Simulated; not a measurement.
# CoSbS (Paracostibite): properties at the relaxed cell, part 3 of 3

This session takes CoSbS (Paracostibite) and sets out to relax it again with other functionals.

DFT PBE, scalar-relativistic, plane waves, PAW. The steps go on from the part before. Steps at another level of theory say so in their titles or inputs.

### 4 The cell under LDA

Contents of input.yaml:

```yaml
crystal:
  lattice:
    - [5.8398530498, 0.0, 0.0]
    - [0.0, 5.9748540481, 0.0]
    - [0.0, 0.0, 11.6960786731]
  atoms:
    - { symbol: Co, position: [0.0153651436, 0.1667602068, 0.3851386717] }
    - { symbol: Co, position: [0.4846348564, 0.8332397932, 0.8851386717] }
    - { symbol: Co, position: [0.5153651436, 0.3332397932, 0.6148613283] }
    - { symbol: Co, position: [0.9846348564, 0.6667602068, 0.1148613283] }
    - { symbol: Co, position: [0.9846348564, 0.8332397932, 0.6148613283] }
    - { symbol: Co, position: [0.5153651436, 0.1667602068, 0.1148613283] }
    - { symbol: Co, position: [0.4846348564, 0.6667602068, 0.3851386717] }
    - { symbol: Co, position: [0.0153651436, 0.3332397932, 0.8851386717] }
    - { symbol: Sb, position: [0.1195688557, 0.0500970306, 0.1802475799] }
    - { symbol: Sb, position: [0.3804311443, 0.9499029694, 0.6802475799] }
    - { symbol: Sb, position: [0.6195688557, 0.4499029694, 0.8197524201] }
    - { symbol: Sb, position: [0.8804311443, 0.5500970306, 0.3197524201] }
    - { symbol: Sb, position: [0.8804311443, 0.9499029694, 0.8197524201] }
    - { symbol: Sb, position: [0.6195688557, 0.0500970306, 0.3197524201] }
    - { symbol: Sb, position: [0.3804311443, 0.5500970306, 0.1802475799] }
    - { symbol: Sb, position: [0.1195688557, 0.4499029694, 0.6802475799] }
    - { symbol: S, position: [0.8662141803, 0.3146847976, 0.0647840177] }
    - { symbol: S, position: [0.6337858197, 0.6853152024, 0.5647840177] }
    - { symbol: S, position: [0.3662141803, 0.1853152024, 0.9352159823] }
    - { symbol: S, position: [0.1337858197, 0.8146847976, 0.4352159823] }
    - { symbol: S, position: [0.1337858197, 0.6853152024, 0.9352159823] }
    - { symbol: S, position: [0.3662141803, 0.3146847976, 0.4352159823] }
    - { symbol: S, position: [0.6337858197, 0.8146847976, 0.0647840177] }
    - { symbol: S, position: [0.8662141803, 0.1853152024, 0.5647840177] }
basis:
  ecutwfc: 420
kpoints:
  mp_grid: { grid: [6, 6, 4] }
hamiltonian:
  xc: lda
scf:
  occupations: { method: gaussian, width: 0.02 }
output:
  forces: true
  stress: true
  eigenvalues: true
relax:
  adjacent_minimum: "off"
  f_tol: 0.005
  max_steps: 50
  cell: { stress_tol: 0.05 }
```

Run with:

```sh
$ dft run input.yaml --threads 8 --pin off --max-ram 22528MiB --backend cpu --events-out ev --progress --plain --runs-dir out
```

The program printed:

```text
Warning: RAYON_NUM_THREADS=8 ignored (pool sized by the plan → 8); use --threads N
Engine: dft, x86_64-unknown-linux-gnu
Pseudopotentials: kind: paw
Pseudopotential: Co, paw, valence charge 17, recommended cutoff 420 eV (normal), Co.paw
Pseudopotential: Sb, paw, valence charge 15, recommended cutoff 420 eV (normal), Sb.paw
Pseudopotential: S, paw, valence charge 6, recommended cutoff 420 eV (normal), S.paw
Functional definition: SPW92
  exchange = slater_x
  correlation = pw_c
Crystal: 24 atoms, lattice volume = 408.103 Å³
Basis set: ecut = 420 eV, 7931 PW (Γ)
Bands: 183, of which v1, the nominal top of the filled ones, is band 152 counted from 1 (151 counted from 0)
Symmetry: 8 space group operations
Space group: Pbca (ITA 61), of the structure as read, at distance tolerance 7.4e-5 Å
k-points: 48 of 144
Non-local potential: Co, projectors of the file, l = 0: 3, l = 1: 2, l = 2: 3, l = 3: 1
Non-local potential: Sb, projectors of the file, l = 0: 2, l = 1: 2, l = 2: 2, l = 3: 2
Non-local potential: S, projectors of the file, l = 0: 2, l = 1: 2, l = 2: 2
PAW form: soft (Blöchl's): semilocal exchange-correlation on the pseudo side does not see the compensation charge
PAW frozen core: Co, regenerated for the run's functional, and the local potential with it (the file was generated under x = pbe(κ = 0.804, μ = 0.2195149727645171), c = pbe(β = 0.06672455060314922))
PAW frozen core: Sb, regenerated for the run's functional, and the local potential with it (the file was generated under x = pbe(κ = 0.804, μ = 0.2195149727645171), c = pbe(β = 0.06672455060314922))
PAW frozen core: S, regenerated for the run's functional, and the local potential with it (the file was generated under x = pbe(κ = 0.804, μ = 0.2195149727645171), c = pbe(β = 0.06672455060314922))
PAW one-centre angular grid: Co, 590 points (default); XC on 64 Gauss nodes
PAW one-centre angular grid: Sb, 590 points (default); XC on 64 Gauss nodes
PAW one-centre angular grid: S, 110 points (default); XC on 64 Gauss nodes
Initial density: superposition of atomic densities (neutral atoms: chi_scale 0, normalization atom), corrected by the library's trained network
Initial wavefunctions: pseudopotential atomic-orbital guess
Functional: x = slater, c = lda
SCF iter   1: F=—  HF=-98156.558430 eV  |F-HF|=—  |Δ(HF+E_count)|=         —  Δρ=1.14e-2  dr2=2.81e-1  ethr=1.77e-3  ⟨swp⟩=6.0  Hψ=32540  notcnv=0  defer=221
preconditioner: auto → Resta (q_TF=auto, 2.598 Å⁻¹)  ε∞=10.7  [insulator: Δε(μ)=0.348 eV  Ē_g=7.469 eV  σ=0.020 eV  W_gap=1.00  n_scr=124 (ndim 8)  ℏωp=23.3 eV  f_vac=0.000  D(μ)=0.00/eV (n_scr^D=0)  ε∞_Penn≈10.7]
SCF iter   2: F=—  HF=-98156.502583 eV  |F-HF|=—  |Δ(HF+E_count)|=   5.58e-2  Δρ=4.68e-3  dr2=5.94e-2  ethr=9.25e-5  ⟨swp⟩=2.0  Hψ=14146  notcnv=0  defer=1171
SCF iter   3: F=—  HF=-98156.487834 eV  |F-HF|=—  |Δ(HF+E_count)|=   1.47e-2  Δρ=9.85e-4  dr2=4.85e-3  ethr=1.95e-5  ⟨swp⟩=2.0  Hψ=11001  notcnv=0  defer=1171
SCF iter   4: F=—  HF=-98156.486724 eV  |F-HF|=—  |Δ(HF+E_count)|=   1.11e-3  Δρ=2.23e-4  dr2=2.13e-4  ethr=1.60e-6  ⟨swp⟩=2.0  Hψ=11404  notcnv=0  defer=1171
SCF iter   5: F=—  HF=-98156.486698 eV  |F-HF|=—  |Δ(HF+E_count)|=   2.62e-5  Δρ=4.28e-5  dr2=1.05e-5  ethr=7.00e-8  ⟨swp⟩=2.0  Hψ=10653  notcnv=0  defer=1171
SCF iter   6: F=—  HF=-98156.486415 eV  |F-HF|=—  |Δ(HF+E_count)|=   2.83e-4  Δρ=2.14e-5  dr2=1.53e-6  ethr=3.46e-9  ⟨swp⟩=2.0  Hψ=13373  notcnv=0  defer=1171
SCF iter   7: F=—  HF=-98156.486415 eV  |F-HF|=—  |Δ(HF+E_count)|=   9.04e-8  Δρ=6.52e-6  dr2=1.37e-7  ethr=5.02e-10  ⟨swp⟩=2.8  Hψ=15377  notcnv=0  defer=1171
SCF iter   8: F=-98156.486415 eV  HF=-98156.486415 eV  |F-HF|=4.61e-9  |Δ(HF+E_count)|=   3.32e-8  Δρ=2.06e-6  dr2=1.51e-8  ethr=3.29e-11  ⟨swp⟩=10.6  Hψ=41425  notcnv=0
SCF 1 converged in 8 iterations: F = -98156.486415 eV  dr2 = 1.51e-8
relax step   1: F+E_penalty+E_count = -98156.48641487 eV  Δ(F+E_penalty+E_count) = +0.000e0 eV  max|allowed force component| = 1.278e-1 eV/Å  Δτ_max = 0.0000 Å  P = -8.610 GPa  Ω = 408.103 Å³  (8 SCF iters, dr2 threshold 1.00e-7 eV, accepted)
[... from here on, the SCF cycles and remarks between the steps are left out ...]
relax step   2: F+E_penalty+E_count = -98157.16573229 eV  Δ(F+E_penalty+E_count) = -6.793e-1 eV  max|allowed force component| = 5.025e-1 eV/Å  Δτ_max = 0.0314 Å  P = +1.743 GPa  Ω = 376.778 Å³  energy of the carried Pulay correction = +1.797e-2 eV  (7 SCF iters, dr2 threshold 2.40e-6 eV, accepted)
relax step   3: F+E_penalty+E_count = -98157.27978967 eV  Δ(F+E_penalty+E_count) = -1.141e-1 eV  max|allowed force component| = 1.952e-1 eV/Å  Δτ_max = 0.0245 Å  P = -0.577 GPa  Ω = 382.253 Å³  energy of the carried Pulay correction = +1.473e-2 eV  (6 SCF iters, dr2 threshold 2.40e-6 eV, accepted)
relax step   4: F+E_penalty+E_count = -98157.28883484 eV  Δ(F+E_penalty+E_count) = -9.045e-3 eV  max|allowed force component| = 8.768e-2 eV/Å  Δτ_max = 0.0330 Å  P = +0.042 GPa  Ω = 380.379 Å³  energy of the carried Pulay correction = +1.583e-2 eV  (6 SCF iters, dr2 threshold 2.38e-6 eV, accepted)
relax step   5: F+E_penalty+E_count = -98157.30114601 eV  Δ(F+E_penalty+E_count) = -1.231e-2 eV  max|allowed force component| = 2.239e-2 eV/Å  Δτ_max = 0.0162 Å  P = +0.029 GPa  Ω = 380.521 Å³  energy of the carried Pulay correction = +1.575e-2 eV  (6 SCF iters, dr2 threshold 1.42e-6 eV, accepted)
relax step   6: F+E_penalty+E_count = -98157.30223349 eV  Δ(F+E_penalty+E_count) = -1.087e-3 eV  max|allowed force component| = 6.782e-3 eV/Å  Δτ_max = 0.0049 Å  P = -0.002 GPa  Ω = 380.579 Å³  energy of the carried Pulay correction = +1.571e-2 eV  (6 SCF iters, dr2 threshold 1.97e-7 eV, accepted)
relax step   7: F+E_penalty+E_count = -98157.30228735 eV  Δ(F+E_penalty+E_count) = -5.386e-5 eV  max|allowed force component| = 2.119e-3 eV/Å  Δτ_max = 0.0007 Å  P = +0.002 GPa  Ω = 380.581 Å³  energy of the carried Pulay correction = +1.571e-2 eV  (6 SCF iters, dr2 threshold 2.87e-9 eV, accepted)
relax step   8: F+E_penalty+E_count = -98157.28946402 eV  Δ(F+E_penalty+E_count) = +1.282e-2 eV  max|allowed force component| = 2.222e-3 eV/Å  Δτ_max = 0.0000 Å  P = -0.026 GPa  Ω = 380.581 Å³  stress off target by 3.55e-2 GPa  SCF on the basis re-selected at this cell (its energy is not comparable with the rows above)  (7 SCF iters)
basis re-selected at this cell: Δ(F+E_penalty+E_count) = +1.282e-2 eV, ΔP = -0.028 GPa vs the last step (what re-selecting the basis moved, of the pressure what is left beyond the Pulay correction that the steps carried, after the strain that the cell walked since its last selection, with what the two solves' SCF thresholds leave and, on support functions, any second-order correction that the steps lacked; it is no measure of the basis error at this ecutwfc). This SCF's stress stands 3.55e-2 GPa from its target on what of the cell is left free (relax.cell.stress_tol is 5.00e-2 GPa) and its largest allowed force component is 2.22e-3 eV/Å (relax.f_tol is 5.00e-3 eV/Å): within both
SCF converged after 7 iterations
Free energy (F): -98157.289464 eV
Harris-Foulkes:  -98157.289464 eV  (|F-HF|=1.46e-11)
Internal energy: -98157.289464 eV  (E = F + TS)
E sigma→0 (E₀):  -98157.289464 eV
Fermi energy:    14.089587 eV
--- Per-component energies (eV) ---
  E_band       = -3120.757293
  E_kinetic    = 6224.951184
  E_local      = -41459.586092  (includes V_loc(G=0)·N_el)
  E_nonlocal   = 6865.587677
  E_hartree    = 18182.508489
  E_xc         = -3162.848490
  E_vxc        = -3155.978937  (∫ρ·V_xc dr)
  E_paw        = -51606.397017  (= ΣΔE_a)
  E_vpaw       = -7960.748772  (= ΣTr[D̂ρ^β])
  E_aug_tail   = 0.000287  (compensation charges beyond the density's cutoff)
  E_ewald      = -33210.547675
  E_core_change = 9.042173  (= ΣΔE_core)
  E_smearing   = -0.000000  (= −TS)
  E_closure    = 0.000000  (closes the sum)
  Σ components = -98157.289464   (vs F -98157.289464, Δ=0.00e0)
--- Forces (eV/Å), atoms counted from 1 ---
  atom   1  Co     0.00032371     0.00091382    -0.00093633
  atom   2  Co    -0.00032371    -0.00091382    -0.00093633
  atom   3  Co     0.00032371    -0.00091382     0.00093633
  atom   4  Co    -0.00032371     0.00091382     0.00093633
  atom   5  Co    -0.00032371    -0.00091382     0.00093633
  atom   6  Co     0.00032371     0.00091382     0.00093633
  atom   7  Co    -0.00032371     0.00091382    -0.00093633
  atom   8  Co     0.00032371    -0.00091382    -0.00093633
  atom   9  Sb     0.00120893    -0.00056119     0.00006791
  atom  10  Sb    -0.00120893     0.00056119     0.00006791
  atom  11  Sb     0.00120893     0.00056119    -0.00006791
  atom  12  Sb    -0.00120893    -0.00056119    -0.00006791
  atom  13  Sb    -0.00120893     0.00056119    -0.00006791
  atom  14  Sb     0.00120893    -0.00056119    -0.00006791
  atom  15  Sb    -0.00120893    -0.00056119     0.00006791
  atom  16  Sb     0.00120893     0.00056119     0.00006791
  atom  17  S     -0.00098411     0.00077111    -0.00222202
  atom  18  S      0.00098411    -0.00077111    -0.00222202
  atom  19  S     -0.00098411    -0.00077111     0.00222202
  atom  20  S      0.00098411     0.00077111     0.00222202
  atom  21  S      0.00098411    -0.00077111     0.00222202
  atom  22  S     -0.00098411     0.00077111     0.00222202
  atom  23  S      0.00098411     0.00077111    -0.00222202
  atom  24  S     -0.00098411    -0.00077111    -0.00222202
  max |Σ_I F_I| component: 2.17e-17 eV/Å
--- Stress (GPa, compression-positive) ---
       -0.013234       0.000000       0.000000
        0.000000      -0.035476       0.000000
        0.000000       0.000000      -0.029281
  P = ⅓ Tr σ = -0.0260 GPa (-0.260 kbar)
--- Band table (eV; the first three rows and the last of 48) ---
  k-point 0: bands = ["-80.1165", "-80.1165", "-80.1165", "-80.1165", "-80.1163", "-80.1163", "-80.1163", "-80.1163", "-43.9236", "-43.9235", "-43.9232", "-43.9232", "-43.9221", "-43.9220", "-43.9215", "-43.9215", "-43.8397", "-43.8395", "-43.8391", "-43.8391", "-43.8390", "-43.8389", "-43.8389", "-43.8388", "-43.7557", "-43.7556", "-43.7553", "-43.7553", "-43.7527", "-43.7527", "-43.7527", "-43.7526", "-15.1206", "-15.1203", "-15.0985", "-15.0980", "-15.0945", "-15.0942", "-15.0775", "-15.0768", "-15.0625", "-15.0624", "-15.0603", "-15.0601", "-15.0490", "-15.0481", "-15.0433", "-15.0432", "-15.0289", "-15.0279", "-15.0267", "-15.0266", "-15.0260", "-15.0248", "-15.0092", "-15.0084", "-14.9533", "-14.9530", "-14.9529", "-14.9523", "-14.9405", "-14.9404", "-14.9353", "-14.9351", "-14.9316", "-14.9314", "-14.9279", "-14.9278", "-14.9253", "-14.9250", "-14.9071", "-14.9070", "-1.6429", "-1.2237", "-0.3013", "0.2591", "0.3468", "0.4087", "0.4330", "0.4950", "2.5823", "3.1994", "3.8639", "4.1367", "4.4920", "4.7281", "4.8419", "5.4461", "7.1676", "7.3263", "7.6547", "7.8594", "7.9780", "7.9913", "8.0300", "8.1188", "8.3240", "8.5412", "8.5519", "8.7050", "8.7285", "8.8067", "9.0080", "9.3692", "9.4283", "9.5956", "9.8586", "9.8984", "10.0621", "10.2198", "10.2642", "10.2653", "10.3176", "10.3929", "10.5013", "10.5048", "10.5171", "10.6467", "10.7994", "10.8907", "11.0847", "11.6347", "11.8514", "11.8621", "11.9511", "12.0082", "12.0995", "12.1704", "12.2743", "12.3417", "12.3966", "12.3977", "12.4164", "12.4231", "12.4586", "12.5119", "12.5149", "12.5152", "12.5322", "12.5598", "12.6764", "12.6983", "12.7081", "12.7739", "12.9505", "12.9597", "13.0073", "13.1336", "13.3006", "13.4617", "13.6935", "13.8658", "14.2488", "14.3916", "14.4796", "14.5951", "14.9240", "15.0029", "15.1303", "15.2896", "15.4395", "15.5799", "15.8435", "16.2032", "16.3248", "16.4415", "16.8819", "17.0366", "17.2110", "17.4721", "17.8615", "17.9287", "18.1478", "18.2836", "18.6683", "18.8537", "19.4265", "19.6087", "19.8529", "19.9339", "20.5268", "20.5918", "20.7800"]
[... 3 lines left out ...]
--- Relaxed structure (7 steps of the walk, 7 accepted, 1 SCFs on fresh bases) ---
  F+E_penalty+E_count = -98157.28946402 eV   max|allowed force component| = 2.222e-3 eV/Å   (the final SCF, on the basis selected at the relaxed cell)
  cell:  # Å, volume = 380.5810 Å³
    - [5.7033796231982645, 0.0, 0.0]
    - [0.0, 5.841691359824543, 0.0]
    - [0.0, 0.0, 11.422896193943838]
  atoms:
    - { symbol: Co, position: [0.016096685975792002, 0.16753583872863348, 0.3855898772491371] }
    - { symbol: Co, position: [0.48390331402420794, 0.8324641612713667, 0.885589877249137] }
    - { symbol: Co, position: [0.516096685975792, 0.3324641612713666, 0.6144101227508626] }
    - { symbol: Co, position: [0.9839033140242082, 0.6675358387286332, 0.11441012275086275] }
    - { symbol: Co, position: [0.9839033140242082, 0.8324641612713667, 0.6144101227508626] }
    - { symbol: Co, position: [0.516096685975792, 0.16753583872863348, 0.11441012275086275] }
    - { symbol: Co, position: [0.48390331402420794, 0.6675358387286332, 0.3855898772491371] }
    - { symbol: Co, position: [0.016096685975792002, 0.3324641612713666, 0.885589877249137] }
    - { symbol: Sb, position: [0.12012132012094281, 0.049749133579395, 0.1803352747217863] }
    - { symbol: Sb, position: [0.37987867987905727, 0.9502508664206051, 0.680335274721786] }
    - { symbol: Sb, position: [0.6201213201209427, 0.4502508664206051, 0.8196647252782137] }
    - { symbol: Sb, position: [0.8798786798790573, 0.549749133579395, 0.3196647252782136] }
    - { symbol: Sb, position: [0.8798786798790573, 0.9502508664206051, 0.8196647252782137] }
    - { symbol: Sb, position: [0.6201213201209427, 0.049749133579395, 0.3196647252782136] }
    - { symbol: Sb, position: [0.37987867987905727, 0.549749133579395, 0.1803352747217863] }
    - { symbol: Sb, position: [0.12012132012094281, 0.4502508664206051, 0.680335274721786] }
    - { symbol: S, position: [0.8639384971757618, 0.3167825757113721, 0.06430529580777318] }
    - { symbol: S, position: [0.6360615028242382, 0.6832174242886279, 0.564305295807773] }
    - { symbol: S, position: [0.36393849717576165, 0.1832174242886279, 0.9356947041922266] }
    - { symbol: S, position: [0.13606150282423832, 0.816782575711372, 0.4356947041922267] }
    - { symbol: S, position: [0.13606150282423832, 0.6832174242886279, 0.9356947041922266] }
    - { symbol: S, position: [0.36393849717576165, 0.3167825757113721, 0.4356947041922267] }
    - { symbol: S, position: [0.6360615028242382, 0.816782575711372, 0.06430529580777318] }
    - { symbol: S, position: [0.8639384971757618, 0.1832174242886279, 0.564305295807773] }
```

Wall time 4.4 min (8 threads of AMD EPYC 7R43 (Zen 3), shared host); peak memory 4.7 GiB.

Step by step:

```csv
step,energy from step 1 (eV/cell),largest force component (eV/Å),pressure (GPa),volume (Å³)
1,0.0000,0.1278,-8.61,408.10
2,-0.6793,0.5025,1.74,376.78
3,-0.7934,0.1952,-0.58,382.25
4,-0.8024,0.0877,0.04,380.38
5,-0.8147,0.0224,0.03,380.52
6,-0.8158,0.0068,0.00,380.58
7,-0.8159,0.0021,0.00,380.58
8,-0.8030,0.0022,-0.03,380.58
```

Step 1 is the start. Step 8 repeats the geometry before it on a plane-wave basis chosen anew for that cell, so its energy need not be comparable with the rows above.

|  | before | after | change |
| --- | --- | --- | --- |
| a (Å) | 5.840 | 5.703 | -2.3 % |
| b (Å) | 5.975 | 5.842 | -2.2 % |
| c (Å) | 11.696 | 11.423 | -2.3 % |
| volume (Å³/atom) | 17.00 | 15.86 | -6.7 % |
| shortest distance (Å) | 2.277 | 2.220 | -2.5 % |
| space group (0.01 Å) | Pbca | Pbca | same |

Forces and stress were held to the start's 8 operations: a distortion of lower symmetry was not tested.

### 5 Relaxed cells side by side

Lengths are those of the vectors of the cell that was run.

```csv
functional,a (Å),b (Å),c (Å),volume (Å³/atom),against the listed cell,gap on the mesh (eV)
PBE,5.840,5.975,11.696,17.00,+0.6 %,0.38
PBEsol,5.750,5.887,11.516,16.24,-3.9 %,0.33
PBE+D3(BJ),5.771,5.903,11.547,16.39,-3.0 %,0.36
LDA,5.703,5.842,11.423,15.86,-6.2 %,0.30
```

### 6 Reading

The summary covers parts 1 to 3.

The volumes rise in the order LDA, PBEsol, PBE+D3(BJ), PBE, over 7.2 %. PBE comes nearest to the reported cell (+0.6 %). Spin-orbit coupling is left out, which matters for the bands of Sb.
